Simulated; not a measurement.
# Structure relaxation of CaMgNi4

Level of theory: DFT PBE, scalar-relativistic, plane waves, PAW. Cutoff 420 eV, Γ-centred k mesh, Gaussian smearing, no spin polarisation in the final step.

The start is a database structure of CaMgNi4, space group F-43m (No. 216).

```
Ca Mg Ni
1.0
     0.00000    3.47207    3.47207
     3.47207    0.00000    3.47207
     3.47207    3.47207    0.00000
Ca Mg Ni
1 1 4
Direct
  0.50000 0.50000 0.50000
  0.75000 0.75000 0.75000
  0.12406 0.12406 0.12406
  0.62783 0.12406 0.12406
  0.12406 0.62783 0.12406
  0.12406 0.12406 0.62783
```

Steps on the 10×10×10 mesh (6 atoms). 4 of 5 steps are shown, and the free energy counts from the last. Trial steps that were taken back and renewals of the plane-wave basis can be among the rows.

```csv
step,ΔF (meV/atom),V (Å³/atom),P (GPa),largest force component (eV/Å)
1,4.9,13.95,3.60,0.034
2,0.5,14.27,0.99,0.025
3,0.1,14.39,0.05,0.012
5,0.0,14.40,-0.01,0.000
```

A final relaxation ran on a 10×10×10 mesh. The relaxed crystal, F-43m (No. 216):

```cif
data_structure
_symmetry_space_group_name_H-M 'F-43m'
_symmetry_Int_Tables_number 216
_cell_length_a 7.0173
_cell_length_b 7.0173
_cell_length_c 7.0173
_cell_angle_alpha 90.000
_cell_angle_beta 90.000
_cell_angle_gamma 90.000
_cell_volume 345.55
loop_
_atom_site_label
_atom_site_type_symbol
_atom_site_symmetry_multiplicity
_atom_site_Wyckoff_symbol
_atom_site_fract_x
_atom_site_fract_y
_atom_site_fract_z
_atom_site_occupancy
Ca1 Ca 4 b 0.50000 0.00000 0.00000 1
Mg1 Mg 4 d 0.25000 0.25000 0.75000 1
Ni1 Ni 16 e 0.12426 0.37574 0.37574 1
```

| Item | Value |
| --- | --- |
| Volume per atom | 14.40 Å³ |
| Density | 5.75 g/cm³ |
| Energy over the elements | -0.20 eV/atom |
| Gap on the 10×10×10 mesh | 0 eV (a metal) |

The zero of energy is the elements' standard structures at the same level; no fitted shifts are applied.

The final run used a 10×10×10 mesh on its 6-atom cell and 0.10 eV smearing. The k mesh leaves about 4 meV/atom of noise in metals.

A structure relaxed within its symmetry needn't be a true minimum.

Cost: 2 runs of about 2.8 core-minutes in all, on Arm Neoverse V1 (shared hosts).